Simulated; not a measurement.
HgSe (P3_221) from a database structure: a single-point calculation (HSE06). The cell was relaxed with r2SCAN+rVV10 and then strained (isotropic +1.92 % on every length), with the atoms relaxed again with r2SCAN+rVV10; k points keep the names of the unstrained zone.

Input (YAML):
```yaml
crystal:
  lattice:
    - [3.7952616985, -2.1911955057, 0.0013683378]
    - [3.7952616985, 2.1911955057, 0.0013683378]
    - [-0.0036031893, 0.0, 9.9939112913]
  atoms:
    - { symbol: Hg, position: [0.2775564079, 0.7224435921, 0.0] }
    - { symbol: Hg, position: [-0.0001692484, 0.2778949046, 0.6666666667] }
    - { symbol: Hg, position: [0.7221050954, 1.0001692483, 0.3333333333] }
    - { symbol: Se, position: [0.5058884018, 0.4941115982, 0.5] }
    - { symbol: Se, position: [0.9998307516, 0.5062268985, 0.1666666667] }
    - { symbol: Se, position: [0.4937731015, 0.0001692484, 0.8333333333] }
kpoints:
  mp_grid: { grid: [6, 6, 2] }
  band_path:
    path:
      - [0.0, 0.0, 0.0]
      - [0.4999996138, 0.4999990988, -6.2675e-06]
      - [0.3333330758, 0.6666661517, -6.2675e-06]
      - [0.0, 0.0, 0.5]
      - [0.4999996138, 0.4999990988, 0.4999937325]
      - [0.3333330758, 0.6666661517, 0.4999937325]
      - [-0.052083, -0.052083, 0.385417]
    npoints: 1
hamiltonian:
  xc: hse06
scf:
  occupations: { method: fixed }
  n_extra_bands: 5
output:
  forces: true
  stress: true
  eigenvalues: true
  write_density: true
  write_potential: true
  elf: true
  volumetric_format: npy
```

Command: `dft run input.yaml --threads 4 --pin off --max-ram 4608MiB --backend cpu --events-out ev --progress --plain --runs-dir out`.

Question: What wall time did it need on 4 threads of Arm Neoverse V2 (shared host), and how much host memory at the peak?

Answer: About 3.6 min, with a peak of 3.4 GiB.

Main lines of the log:
```
Functional definition: HSE06
Crystal: 6 atoms, lattice volume = 166.222 Å³
Basis set: ecut = 420 eV, 3255 PW (Γ)
Bands: 59, of which v1, the nominal top of the filled ones, is band 54 counted from 1 (53 counted from 0)
Symmetry: 6 space group operations
Space group: P3221 (ITA 154)
k-points: 14 of 72 (time reversal used)
[warm-up without exact exchange]
SCF iter   1: HF=-57848.682701 eV  Δρ=2.22e-3  dr2=6.01e-3
SCF iter   2: HF=-57848.682189 eV  Δρ=7.44e-4  dr2=8.64e-4
SCF iter   3: HF=-57848.682185 eV  Δρ=3.87e-4  dr2=9.52e-5
SCF 1 stopped early in 3 iterations: F = -57848.682294 eV  dr2 = 9.52e-5
[exact exchange on]
Exchange kernel: α = 0.2500, screened, ω = 0.2079 Å⁻¹, Wigner–Seitz truncation, v(0) = 1046.3599 eV·Å³, q-mesh 6×6×2
SCF iter   1: HF=-57863.210076 eV  Δρ=7.64e-3  dr2=6.83e-2
preconditioner: auto → none  [insulator: Δε(μ)=1.680 eV  ℏωp=21.2 eV]
SCF iter   2: HF=-57863.176942 eV  Δρ=3.17e-3  dr2=8.89e-3
SCF iter   3: HF=-57863.210621 eV  Δρ=2.08e-3  dr2=3.39e-3
SCF iter   4: HF=-57863.209813 eV  Δρ=6.71e-4  dr2=3.67e-4
SCF iter   5: HF=-57863.210541 eV  Δρ=1.82e-4  dr2=6.12e-5
SCF iter   6: HF=-57863.210523 eV  Δρ=3.03e-5  dr2=3.73e-6
SCF 2 stopped early in 6 iterations: F = -57863.210522 eV  dr2 = 3.73e-6
hybrid outer 1: dexx = +4.053e-2 eV, tail = 2.50e-4 eV
SCF iter   1: HF=-57863.211171 eV  Δρ=6.06e-5  dr2=2.53e-6
SCF iter   2: HF=-57863.211173 eV  Δρ=2.21e-5  dr2=5.74e-7
SCF iter   3: HF=-57863.211173 eV  Δρ=1.15e-5  dr2=2.67e-7
SCF iter   4: HF=-57863.211174 eV  Δρ=3.69e-6  dr2=3.65e-8
SCF iter   5: HF=-57863.211174 eV  Δρ=8.60e-7  dr2=2.65e-9
SCF iter   6: HF=-57863.211174 eV  Δρ=7.31e-7  dr2=1.32e-9
SCF 3 converged in 6 iterations: F = -57863.211174 eV  dr2 = 1.32e-9
hybrid outer 2: dexx = +2.347e-6 eV, tail = 9.55e-8 eV, Δε = 1.71e-3 eV, ΔF = 2.63e-3 eV/Å
SCF iter   1: HF=-57863.211175 eV  Δρ=3.11e-6  dr2=7.99e-9
SCF iter   2: HF=-57863.211175 eV  Δρ=4.85e-7  dr2=3.52e-10
SCF 4 converged in 2 iterations: F = -57863.211175 eV  dr2 = 3.52e-10
hybrid outer 3: dexx = +1.995e-9 eV, tail = 8.41e-10 eV, Δε = 2.34e-4 eV, ΔF = 2.57e-4 eV/Å
hybrid SCF converged: 3 outer / 14 inner (+3 warm-up)
Free energy (F): -57863.211175 eV
Fermi energy:    8.178824 eV
--- Forces (eV/Å), atoms counted from 1 ---
  atom   1  Hg      0.00000    -0.01968      0.00000
  atom   2  Hg      0.01704      0.00984      0.00001
  atom   3  Hg    -0.01704      0.00984    -0.00001
  atom   4  Se      0.00000    -0.14240      0.00000
  atom   5  Se      0.12333      0.07120      0.00004
  atom   6  Se    -0.12333      0.07120    -0.00004
--- Stress (GPa, compression-positive) ---
        0.280431       0.000000       0.000247
        0.000000       0.280431       0.000000
        0.000247       0.000000      -0.403980
  P = ⅓ Tr σ = 0.0523 GPa (0.523 kbar)
```

Levels at the listed points, from bands.tsv (eV from the Fermi energy, bands near the gap, counted from 0):
```tsv
# k_distance	band_49	band_50	band_51	band_52	band_53	band_54	band_55	band_56	band_57
# fermi_ev = 8.178824
# [0, 0, 0] at k_distance = 0.000000
# [0.4999996138, 0.4999990988, -0.0000062675] at k_distance = 0.827766
# [0.3333330758, 0.6666661517, -0.0000062675] at k_distance = 1.305678
# [0, 0, 0.5] at k_distance = 2.311866
# [0.4999996138, 0.4999990988, 0.4999937325] at k_distance = 3.139632
# [0.3333330758, 0.6666661517, 0.4999937325] at k_distance = 3.617544
# [-0.052083, -0.052083, 0.385417] at k_distance = 4.651453
# levels_relative_to = fermi_ev
0.000	-1.247	-1.247	-0.263	-0.032	-0.032	1.726	3.762	3.762	5.355
0.828	-2.445	-1.902	-1.168	-0.817	-0.658	2.192	3.442	3.472	4.043
1.306	-2.647	-2.647	-1.258	-0.825	-0.825	2.843	3.206	3.206	6.319
2.312	-1.164	-1.164	-0.081	-0.081	0.000	2.734	2.734	3.535	5.196
3.140	-2.108	-1.834	-1.718	-0.769	-0.629	2.438	3.189	3.676	4.539
3.618	-2.507	-2.051	-2.002	-2.002	-0.638	3.223	3.913	3.913	5.546
4.651	-1.187	-1.167	-0.214	-0.137	0.007	2.437	3.135	3.707	5.079
```
In order the rows are Γ, M, K, A, L, H, (-0.052, -0.052, 0.385).

Planar averages along the third cell vector, from rho_z.tsv and v_z.tsv (valence density with its augmentation; electrostatic potential energy of an electron, of which only differences have a meaning):

| z (Å) | ρ (e/Å³) | v_es (eV) |
| --- | --- | --- |
| 0.00 | 1.120 | 3.92 |
| 0.69 | 0.358 | 7.24 |
| 1.25 | 0.464 | 8.17 |
| 1.94 | 0.734 | 8.24 |
| 2.64 | 0.358 | 7.24 |
| 3.33 | 1.120 | 3.92 |
| 3.89 | 0.507 | 6.22 |
| 4.58 | 0.464 | 8.17 |
| 5.27 | 0.734 | 8.24 |
| 5.97 | 0.358 | 7.24 |
| 6.52 | 1.062 | 4.06 |
| 7.22 | 0.507 | 6.22 |
| 7.91 | 0.464 | 8.17 |
| 8.61 | 0.734 | 8.24 |
| 9.16 | 0.276 | 7.89 |
| 9.86 | 1.062 | 4.06 |

With HSE06 the valence top lies at k = (-0.052, -0.052, 0.385) and the conduction bottom at Γ, 1.72 eV higher; the smallest vertical gap, at Γ, is 1.76 eV. Edges are sought over the mesh and the listed points. The mean stress, +0.1 GPa, is small, and the program warns that its thresholds are loose for a hybrid's stress. The largest force is 0.14 eV/Å.

Calculated for a static, non-magnetic cell.

Spin-orbit coupling is left out; in compounds of Pb, Bi, Tl or Hg it can lower a gap by up to about 1 eV, split its edges or invert the bands.

The meshes of the hybrids are coarse, so their gaps aren't converged to the digits shown.
